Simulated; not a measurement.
# How the vibrations of ZnAg change with volume

These are results of an electronic-structure code, DFT PBEsol, scalar-relativistic, plane waves, PAW, not measurements. Plane waves to 420 eV; Γ-centred k mesh 14×14×14; Fermi-Dirac smearing of 0.15 eV. No spin polarisation. Phonons by linear response, acoustic sum rule imposed.

Relaxed structure:
```yaml
crystal:
  lattice:
    - [3.11763, 0.00000, 0.00000]
    - [0.00000, 3.11763, 0.00000]
    - [0.00000, 0.00000, 3.11763]
  atoms:
    - { symbol: Zn, position: [0.50000, 0.50000, 0.50000] }
    - { symbol: Ag, position: [0.00000, 0.00000, 0.00000] }
```

In a metal, frequencies depend on the k mesh and the smearing, soft modes most.

Cells at 0.98 and 1.02 times the equilibrium volume were relaxed in shape and atoms as far as symmetry leaves them free; γ = −d ln ν / d ln V, modes matched by rank.

Q: Give the optical frequencies at Γ (cm⁻¹) at the three volumes and the mode Grüneisen parameters.

A:
```
0.98 V    V  1.02 V     γ  degeneracy
   170  162     154  2.57           3
```

Q: What pressures hold the two strained cells, and what bulk modulus follows?

A: 2.45 GPa at 0.98 V and -2.16 GPa at 1.02 V, so B = −dP/d ln V ≈ 115 GPa.

Wall times, where recorded: PBEsol single point (2 runs, 2 atoms), 3.5 to 4 s each; PBEsol cell relaxation (2 atoms), 16 s; PBEsol phonon run (3 runs), 46 to 49 s each. They ran on one thread of Arm Neoverse V1 or Arm Neoverse V2. Each time covers all that its run computed. The hosts were shared with other jobs. The program was a development build.
